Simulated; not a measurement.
NiCl₂: energy against the spiral's wave vector, calculated with an electronic-structure code

Space group C2/m (No. 12), 3 atoms in the cell of the first input below: a = 3.513 Å, b = 3.513 Å, c = 6.170 Å, α = 106.55°, β = 106.55°, γ = 60.00°.

The structure is a measured one, not always of the ambient phase, with its volume kept and shape and atoms relaxed (pressure 1.7 GPa with this functional, without spin–orbit coupling). Functional: PBE+U (Ni 7.2 eV).

Each state is solved self-consistently from atoms in the crystal's own cell, by the generalised Bloch theorem and without spin–orbit coupling. One of the inputs (q = (-0.343, 0.343, 0.000)); the others differ in the wave vector alone:

```yaml
crystal:
  lattice:
    - [3.0426781683, -1.7567278891, 0.0021821849]
    - [3.0426781683, 1.7567278891, 0.0021821849]
    - [-2.0338232038, 0.0, 5.8254509374]
  atoms:
    - { symbol: Ni, position: [0.0, 0.0, 0.0], spin: 1.9, spin_axis: [1.0, 0.0, 0.0] }
    - { symbol: Cl, position: [0.2564279502, 0.2564279502, 0.7694140062] }
    - { symbol: Cl, position: [0.7435720498, 0.7435720498, 0.2305859938] }
basis:
  ecutwfc: 420
  ecutrho_ratio: 4
kpoints:
  mp_grid: { grid: [8, 8, 4] }
hamiltonian:
  xc: pbe
  hubbard: { sites: [{ species: Ni, l: d, u_eff: 7.2 }] }
scf:
  occupations: { method: gaussian, width: 0.05 }
  lower_state_search: "off"
output:
  forces: true
  stress: false
  eigenvalues: true
  populations: true
  hubbard: { sites: [{ species: Ni, l: d }] }
magnetization:
  noncollinear: true
  spin_orbit: false
  spin_spiral: { q: [-0.34344793, 0.34344793, 0.0] }
```

```bash
dft run input.yaml --threads 4 --pin off --max-ram 9216MiB --backend cpu --events-out ev --progress --plain --runs-dir out
```

Time: 2.6 min on 4 threads of Arm Neoverse V2, with other jobs on the host, peak memory 1.7 GiB.

Problem. Rank these by energy, lowest first (extrapolated to zero smearing, counted from the spiral at q = 0, meV per cell).
A. q = (-0.343, 0.343, 0.000)
B. q = (-0.172, 0.172, 0.000)
C. q = (-0.500, -0.500, 0.000)
D. q = (-0.086, 0.086, 0.000)
E. q = (-0.250, -0.250, 0.000)
F. q = (-0.328, -0.172, 0.000)
G. q = (0.000, 0.000, 0.000)

Solution. G (0.00), D (0.08), E (1.27), F (1.64), B (1.84), A (4.69), C (5.99).

```csv
order,meV per cell,"largest spin moment, Gaussian weights (μB)",gap on the mesh (eV)
"q = (0.000, 0.000, 0.000)",0.00,1.68,3.38
"q = (-0.343, 0.343, 0.000)",4.69,1.67,3.42
"q = (-0.500, -0.500, 0.000)",5.99,1.68,3.41
"q = (-0.172, 0.172, 0.000)",1.84,1.67,3.53
"q = (-0.328, -0.172, 0.000)",1.64,1.67,3.51
"q = (-0.250, -0.250, 0.000)",1.27,1.67,3.46
"q = (-0.086, 0.086, 0.000)",0.08,1.67,3.41
```

The spin moment changes by 0 % over these states. Differences under about 1 meV may lie within the mesh error, so those places of the ranking aren't settled. 1 further state did not converge in the time given: q = (-0.258, 0.258, 0.000).

Caveats: each run may end in a state that is not the lowest; only the orders listed are compared, and the order found in nature may be another, or none.

The calculation favours ferromagnetic or very slowly modulated layers over the shorter-period orders, but does not decide between q = 0 and the longest spiral, only 0.08 meV above it. The nearly constant Ni moment and the open gap in every state point to exchange between local moments rather than changes in moment size. In divalent nickel the half-filled e_g orbitals couple through nearly right-angled Ni–Cl–Ni bridges, where Hund's coupling on chlorine favours parallel spins.

Nearest-neighbour exchange alone would put q = (-0.250, -0.250, 0.000) halfway in energy between the ferromagnet and the stripe order at q = (-0.500, -0.500, 0.000). It lies well below that, at 1.27 against 5.99 meV, which suggests a competing antiferromagnetic third-neighbour coupling through Cl–Cl contacts. This competition probably also softens the layers against long spirals.

The ferromagnetic layers agree with the known order of NiCl₂, but their antiparallel stacking is not tested, since no wave vector here has a component along the third reciprocal axis.
